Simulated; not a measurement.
Geometry optimisation: input, command and trajectory.

```yaml
crystal:
  lattice:
    - [3.9941957288, 0.0, 0.0]
    - [-1.9970978644, 3.4590749688, 0.0]
    - [0.0, 0.0, 4.880862]
  atoms:
    - { symbol: Al, position: [0.0, 0.0, 0.0] }
    - { symbol: Al, position: [0.33333333, 0.66666667, 0.648083] }
    - { symbol: Al, position: [0.66666667, 0.33333333, 0.351917] }
    - { symbol: Ni, position: [0.33333333, 0.66666667, 0.146572] }
    - { symbol: Ni, position: [0.66666667, 0.33333333, 0.853428] }
basis:
  ecutwfc: 420
kpoints:
  mp_grid: { grid: [6, 6, 4] }
hamiltonian:
  xc: pbe
scf:
  occupations: { method: gaussian, width: 0.1 }
  lower_state_search: "off"
output:
  forces: true
  stress: true
  eigenvalues: true
relax:
  adjacent_minimum: "off"
  f_tol: 0.04
  max_steps: 70
  cell: { stress_tol: 0.4 }
```

```bash
dft run input.yaml --threads 1 --pin off --max-ram 2560MiB --backend cpu --events-out ev --progress --plain --runs-dir out
```

Theory: DFT PBE, scalar-relativistic, plane waves, PAW.

Of 4 frames 4 are shown, positions in Å and forces in eV/Å; the SCF threshold varies from step to step. Steps run on the plane waves of an earlier cell, with a Pulay correction in the pressure. The basis is chosen afresh for the last frame, the zero of the energies, and at times for earlier ones too; energy and pressure step there, also at an unchanged geometry. Spin polarisation was left out; whether the Ni atoms would carry moments isn't shown by this run.

```xyz
5
Lattice="3.9942 0.0000 0.0000 -1.9971 3.4591 0.0000 0.0000 0.0000 4.8809" Properties=species:S:1:pos:R:3:forces:R:3 pbc="T T T" step=1 free_energy_over_end_meV_per_atom=6.75 pressure_GPa=4.24
Al    0.0000    0.0000    0.0000    0.0000    0.0000    0.0000
Al    0.0000    2.3060    3.1632    0.0000    0.0000   -0.0824
Al    1.9971    1.1530    1.7177    0.0000    0.0000    0.0824
Ni    0.0000    2.3060    0.7154    0.0000    0.0000    0.0807
Ni    1.9971    1.1530    4.1655    0.0000    0.0000   -0.0807
5
Lattice="4.0291 0.0000 0.0000 -2.0146 3.4893 0.0000 0.0000 0.0000 4.8866" Properties=species:S:1:pos:R:3:forces:R:3 pbc="T T T" step=2 free_energy_over_end_meV_per_atom=1.28 pressure_GPa=1.57
Al    0.0000    0.0000    0.0000    0.0000    0.0000    0.0000
Al    0.0000    2.3262    3.1673    0.0000    0.0000   -0.0612
Al    2.0146    1.1631    1.7193    0.0000    0.0000    0.0612
Ni    0.0000    2.3262    0.7165    0.0000    0.0000    0.0419
Ni    2.0146    1.1631    4.1700    0.0000    0.0000   -0.0419
5
Lattice="4.0535 0.0000 0.0000 -2.0268 3.5104 0.0000 0.0000 0.0000 4.8817" Properties=species:S:1:pos:R:3:forces:R:3 pbc="T T T" step=3 free_energy_over_end_meV_per_atom=0.17 pressure_GPa=0.07
Al    0.0000    0.0000    0.0000    0.0000    0.0000    0.0000
Al    0.0000    2.3403    3.1613    0.0000    0.0000   -0.0115
Al    2.0268    1.1701    1.7205    0.0000    0.0000    0.0115
Ni    0.0000    2.3403    0.7161    0.0000    0.0000    0.0038
Ni    2.0268    1.1701    4.1657    0.0000    0.0000   -0.0038
5
Lattice="4.0535 0.0000 0.0000 -2.0268 3.5104 0.0000 0.0000 0.0000 4.8817" Properties=species:S:1:pos:R:3:forces:R:3 pbc="T T T" step=4 free_energy_over_end_meV_per_atom=0.00 pressure_GPa=0.09
Al    0.0000    0.0000    0.0000    0.0000    0.0000    0.0000
Al    0.0000    2.3403    3.1613    0.0000    0.0000   -0.0114
Al    2.0268    1.1701    1.7205    0.0000    0.0000    0.0114
Ni    0.0000    2.3403    0.7161    0.0000    0.0000    0.0037
Ni    2.0268    1.1701    4.1657    0.0000    0.0000   -0.0037
```

It took 11 s on 1 thread of Intel(R) Xeon(R) Platinum 8488C (Sapphire Rapids), with other jobs on the host, peak memory 0.4 GiB.

The k mesh is coarse.